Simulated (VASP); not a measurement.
A run of VASP 6.6.1:

INCAR

```
SYSTEM = CuNi
  PREC = Accurate
  ENCUT = 520
  EDIFF = 1E-6
  ISMEAR = 0
  SIGMA = 0.1
  LREAL = .FALSE.
  LASPH = .TRUE.
  NELM = 100
  ALGO = Fast
  ISIF = 2
  LWAVE = .FALSE.
  LCHARG = .FALSE.
  GGA = PE
  NBANDS = 18
```

Contents of KPOINTS:

```
Automatic mesh
0
G
  21 21 21
  0 0 0
```

File POSCAR:

```
CuNi
1.0
    1.2642188034      0.7298970664      4.1608729453
   -1.2642188034      0.7298970664      4.1608729453
    0.0000000000     -1.4597941329      4.1608729453
Cu Ni
1 1
Direct
    0.0000000000      0.0000000000      0.0000000000
    0.5000000000      0.5000000000      0.5000000000
```

Potentials or basis: VASP PAW PBE potentials, release 64 (Cu, Ni).

Run with:

```bash
$ cat potpaw_PBE.64/Cu/POTCAR potpaw_PBE.64/Ni/POTCAR > POTCAR
$ mpirun -np 1 vasp_std > vasp.out
```

Hardware: 1 thread of Intel(R) Xeon(R) Platinum 8259CL CPU @ 2.50GHz (Skylake/Cascade Lake), with other jobs on the host.

How long does it take, and how much memory?

It took 18 min on 1 thread of Intel(R) Xeon(R) Platinum 8259CL CPU @ 2.50GHz (Skylake/Cascade Lake) (shared host), peak memory 0.54 GiB. Counts: scf iterations 15, k points 891.
